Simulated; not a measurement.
HfMg3:

```xyz
4
Lattice="3.0257 0.0000 0.0000 0.0000 5.0893 0.0000 0.0000 0.0000 5.7935" Properties=species:S:1:pos:R:3 pbc="T T T"
Hf    1.5129    0.0000    0.9263
Mg    1.5129    2.5447    4.9197
Mg    0.0000    2.5447    1.9284
Mg    0.0000    0.0000    3.8126
```

The cell comes from a database or a generator and needn't be the stable form of this composition.

Base run:

- Program: an electronic-structure code
- Functional: PBE
- Potentials or basis: built-in PAW
- Cutoff: 420 eV
- Density cutoff: 1680 eV
- k mesh: 9 × 5 × 5
- Occupations: fermi-dirac, width 0.05 eV
- Spin: no spin polarisation

Its results: band gap on the k mesh none (metal or under the smearing width); pressure 0.2 GPa; largest force 0.107 eV/Å.

Question: The run is repeated on the same cell with these changes: functional from PBE to PBEsol; occupations from fermi-dirac, width 0.05 eV to gaussian, width 0.1 eV. What comes out?

Answer: Band gap on the k mesh none (metal or under the smearing width); pressure -1.3 GPa; largest force 0.083 eV/Å.

Caveats: the PAW data sets come from PBE, with cores solved anew for the run's functional, which leaves a small shift of forces and pressure (some runs).

Not every run made on this cell is shown here.

Wall time of the runs with 4 atoms in the input: PBEsol single point, 4.7 s on 2 threads of Arm Neoverse V2; PBE single point, 9.8 s on 2 threads of Intel Xeon at 2.5 GHz (Skylake/Cascade Lake). Each time covers all that its run computed. The hosts were shared with other jobs. The program was a development build.
